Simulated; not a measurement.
# V2O3 (R-3c): which magnetic order lies lowest

Which of a few magnetic orders of V2O3 (R-3c) is lowest at one geometry?

Method: DFT PBE, scalar-relativistic, plane waves, PAW.

**1. The structure to begin with**

The structure is trigonal, space group R-3c (No. 167). Conventional cell: a = 4.852 Å, b = 4.852 Å, c = 14.312 Å, α = 90.00°, β = 90.00°, γ = 120.00°. V (site symmetry 3) is surrounded by 6 O at 1.97 to 2.04 Å. O (site symmetry 2) is surrounded by 4 V at 1.97 to 2.04 Å.

As a file:

```
CELL_PARAMETERS angstrom
2.42593 1.40061 4.77059
-2.42593 1.40061 4.77059
0.00000 -2.80122 4.77059
ATOMIC_POSITIONS crystal
V 0.34029 0.34029 0.34029
V 0.15971 0.15971 0.15971
V 0.65971 0.65971 0.65971
V 0.84029 0.84029 0.84029
O 0.57445 0.92555 0.25000
O 0.25000 0.57445 0.92555
O 0.92555 0.25000 0.57445
O 0.42555 0.07445 0.75000
O 0.75000 0.42555 0.07445
O 0.07445 0.75000 0.42555
```

An earlier run at PBE left this cell at 9.726 Å³/atom and 0.02 GPa (6×6×6 mesh).

**2. Antiferromagnetic, in the cell as typed**

input.yaml

```yaml
crystal:
  lattice:
    - [2.4259268849, 1.4006095401, 4.7705933068]
    - [-2.4259268849, 1.4006095401, 4.7705933068]
    - [0.0, -2.8012190801, 4.7705933068]
  atoms:
    - { symbol: V, position: [0.3402853339, 0.3402853339, 0.3402853339], spin: 2.0 }
    - { symbol: V, position: [0.1597146661, 0.1597146661, 0.1597146661], spin: -2.0 }
    - { symbol: V, position: [0.6597146661, 0.6597146661, 0.6597146661], spin: -2.0 }
    - { symbol: V, position: [0.8402853339, 0.8402853339, 0.8402853339], spin: 2.0 }
    - { symbol: O, position: [0.5744492821, 0.9255507179, 0.25] }
    - { symbol: O, position: [0.25, 0.5744492821, 0.9255507179] }
    - { symbol: O, position: [0.9255507179, 0.25, 0.5744492821] }
    - { symbol: O, position: [0.4255507179, 0.0744492821, 0.75] }
    - { symbol: O, position: [0.75, 0.4255507179, 0.0744492821] }
    - { symbol: O, position: [0.0744492821, 0.75, 0.4255507179] }
basis:
  ecutwfc: 420
  ecutrho_ratio: 4
kpoints:
  mp_grid: { grid: [6, 6, 6] }
hamiltonian:
  xc: pbe
scf:
  occupations: { method: gaussian, width: 0.05 }
  lower_state_search: "off"
output:
  forces: true
  stress: true
  eigenvalues: true
  populations: true
magnetization:
  spin_polarized: true
```

On the command line:

```console
$ dft run input.yaml --threads 4 --pin off --max-ram 10240MiB --backend cpu --events-out ev --progress --plain --runs-dir out
```

**3. Antiferromagnetic, in the cell as typed**

input.yaml, as its differences from that of step 2:

```diff
@@ -7,5 +7,5 @@
     - { symbol: V, position: [0.3402853339, 0.3402853339, 0.3402853339], spin: 2.0 }
-    - { symbol: V, position: [0.1597146661, 0.1597146661, 0.1597146661], spin: -2.0 }
+    - { symbol: V, position: [0.1597146661, 0.1597146661, 0.1597146661], spin: 2.0 }
     - { symbol: V, position: [0.6597146661, 0.6597146661, 0.6597146661], spin: -2.0 }
-    - { symbol: V, position: [0.8402853339, 0.8402853339, 0.8402853339], spin: 2.0 }
+    - { symbol: V, position: [0.8402853339, 0.8402853339, 0.8402853339], spin: -2.0 }
     - { symbol: O, position: [0.5744492821, 0.9255507179, 0.25] }
```

**4. Antiferromagnetic, in the cell as typed**

input.yaml, as its differences from that of step 3:

```diff
@@ -7,4 +7,4 @@
     - { symbol: V, position: [0.3402853339, 0.3402853339, 0.3402853339], spin: 2.0 }
-    - { symbol: V, position: [0.1597146661, 0.1597146661, 0.1597146661], spin: 2.0 }
-    - { symbol: V, position: [0.6597146661, 0.6597146661, 0.6597146661], spin: -2.0 }
+    - { symbol: V, position: [0.1597146661, 0.1597146661, 0.1597146661], spin: -2.0 }
+    - { symbol: V, position: [0.6597146661, 0.6597146661, 0.6597146661], spin: 2.0 }
     - { symbol: V, position: [0.8402853339, 0.8402853339, 0.8402853339], spin: -2.0 }
```

**5. No spin polarisation**

input.yaml

```yaml
crystal:
  lattice:
    - [2.4259268849, 1.4006095401, 4.7705933068]
    - [-2.4259268849, 1.4006095401, 4.7705933068]
    - [0.0, -2.8012190801, 4.7705933068]
  atoms:
    - { symbol: V, position: [0.3402853339, 0.3402853339, 0.3402853339] }
    - { symbol: V, position: [0.1597146661, 0.1597146661, 0.1597146661] }
    - { symbol: V, position: [0.6597146661, 0.6597146661, 0.6597146661] }
    - { symbol: V, position: [0.8402853339, 0.8402853339, 0.8402853339] }
    - { symbol: O, position: [0.5744492821, 0.9255507179, 0.25] }
    - { symbol: O, position: [0.25, 0.5744492821, 0.9255507179] }
    - { symbol: O, position: [0.9255507179, 0.25, 0.5744492821] }
    - { symbol: O, position: [0.4255507179, 0.0744492821, 0.75] }
    - { symbol: O, position: [0.75, 0.4255507179, 0.0744492821] }
    - { symbol: O, position: [0.0744492821, 0.75, 0.4255507179] }
basis:
  ecutwfc: 420
  ecutrho_ratio: 4
kpoints:
  mp_grid: { grid: [6, 6, 6] }
hamiltonian:
  xc: pbe
scf:
  occupations: { method: gaussian, width: 0.05 }
output:
  forces: true
  stress: true
  eigenvalues: true
```

(Steps that only read results are left out.)

Before running it: what results should come out? Wanted: orders tried; lowest; next above it.

**Answer**, as computed:

| quantity | value |
| --- | --- |
| orders tried | 5 |
| lowest | ferromagnetic |
| largest moment there | 0.84 μB |
| next above it | antiferromagnetic, in the cell as typed (2), 6.0 meV/atom |

Of the orders that kept their pattern, the lowest is: ferromagnetic. The next lies 6.0 meV/atom higher. Under stress at this geometry, and so lower once relaxed: antiferromagnetic, in the cell as typed (1) (1.3 GPa); antiferromagnetic, in the cell as typed (2) (1.4 GPa); antiferromagnetic, in the cell as typed (3) (2.2 GPa). Only these orders were tried, at zero temperature; the one found in experiment may not be among them.

**Sources of the measured values.**

**Q: Which phase do the values describe?**
A: They describe the rhombohedral $R\bar{3}c$ phase, a paramagnetic metal when undoped. On cooling it gives way to an antiferromagnetic insulator at $\approx 150$ K [10] or $\approx 155$ K [3], both figures quoted from earlier work. A static calculation on the corundum cell therefore treats a structure that is not the zero-kelvin ground state.

**Q: What are the cell dimensions?**
A: Joint neutron and X-ray refinement of a powder with about 5.7% vanadium vacancies gives $a = 4.9473 \pm 0.0001$ Å and $c = 13.9990 \pm 0.0005$ Å [7]. Epitaxial films on $\mathrm{Al_2O_3}$ (0001), grown at different oxygen flows, reach $c = 13.967$ Å at most [5]. In a film with 5% Cr, $c$ is 13.97 Å inside an electrically switched filament, longer than in the surrounding film, while $a$ is shorter [6]. Strain, doping and stoichiometry all differ here, so the spread in $c$ is no measure of experimental error.

**Q: Where are the Raman modes?**
A: For an 84 nm metallic film on R-plane sapphire at 300 K, the $A_{1g}$ line peaks at 236 cm$^{-1}$, but a Fano fit puts the bare frequency at 244 cm$^{-1}$ [8]. The fitted value is the better one to set beside a calculated phonon, because the asymmetry displaces the maximum. The same fit gives $E_g$ modes at 206 cm$^{-1}$ (very broad) and 295 cm$^{-1}$ [8].

Insulating Cr-doped crystals at room temperature have $A_{1g}$ at 245 cm$^{-1}$ with 2.5% Cr and 253 cm$^{-1}$ with 3.8% Cr, a difference put down to composition [6]. The 2.5% crystal also shows $E_g$ modes near 210 and 305 cm$^{-1}$ and a second $A_{1g}$ mode near 510 cm$^{-1}$ [6].

**Q: What is known of the electronic states?**
A: Photoemission from metallic crystals at 175 K places the lower Hubbard band 1.2 eV below $E_F$, as a peak in extracted bulk spectra [3], or at about 1.5 eV, as a shoulder in a soft X-ray spectrum [4]. The way the feature is read may account for part of the difference. The occupied part of the V $3d$ quasiparticle band, nearer $E_F$, is about 0.5 eV wide at one photon energy [4], and a parabola with $m^* = 3.5\,m_e$ describes the quasiparticle band of a film at 180 K [9].

Deeper down, at 200 K, a broad O $2p$ feature is centred near 6 eV at low photon energies and splits into three peaks with soft X-rays; a hard X-ray peak near 8 eV is assigned to V $4s$ with the help of $GW$ calculations [2]. The optical conductivity of a metallic polycrystalline film has a peak at 0.5 eV [12].

**Q: What are the resistivity and formation enthalpy?**
A: Room-temperature resistivity averages $450 \pm 150$ $\mu\Omega$ cm over unpatterned epitaxial films [10]; a relaxed 62 nm film gives 394 $\mu\Omega$ cm [11], within that range. The compiled standard formation enthalpy is $-1218.8 \pm 6.3$ kJ/mol [1].

Sources

[1] a printed reference work, on standard thermodynamic data of minerals and elements
[2] "Valence band electronic structure of V2O3: identification of V and O bands" (2009, arXiv:0903.4303)
[3] "Photoemission study of (V$_{1-x}$M$_x$)$_2$O$_3$ (M=Cr, Ti)" (2006, arXiv:cond-mat/0608380)
[4] "Soft X-ray angle-resolved photoemission with micro-positioning techniques for metallic V2O3" (2015, doi:10.1107/S1600577515003707)
[5] "Tuning metal-insulator transitions in epitaxial V$_2$O$_3$ thin films" (2018, arXiv:1801.07075)
[6] "Lattice contraction induced by resistive switching in chromium-doped V2O3: a hallmark of Mott physics" (2021, arXiv:2105.05093)
[7] "Defect engineering on V2O3 cathode for long-cycling aqueous zinc metal batteries" (2021, doi:10.1038/s41467-021-27203-w)
[8] "Terahertz displacive excitation of a coherent Raman-active phonon in V$_2$O$_3$" (2022, arXiv:2203.03656)
[9] "Imaging the itinerant-to-localized transmutation of electrons across the metal-to-insulator transition in V$_2$O$_3$" (2022, arXiv:2207.04287)
[10] "Mesoscopic electronic heterogeneities in the transport properties of V2O3 thin films" (2008, arXiv:0807.4370)
[11] "Confinement-Induced Isosymmetric Metal-Insulator Transition in Ultrathin Epitaxial V2O3 Films" (2023, arXiv:2312.04425)
[12] "Electrodynamics of the vanadium oxides VO2 and V2O3" (2008, arXiv:0803.2739)

Wall-clock times with 10 atoms in the input, where recorded: PBE single point (4 runs), 2.5 to 18 s each; PBE cell relaxation, 67 s. They ran on 4 threads of Arm Neoverse V2. This isn't a like-for-like benchmark. The hosts were shared, and the program was a development build.
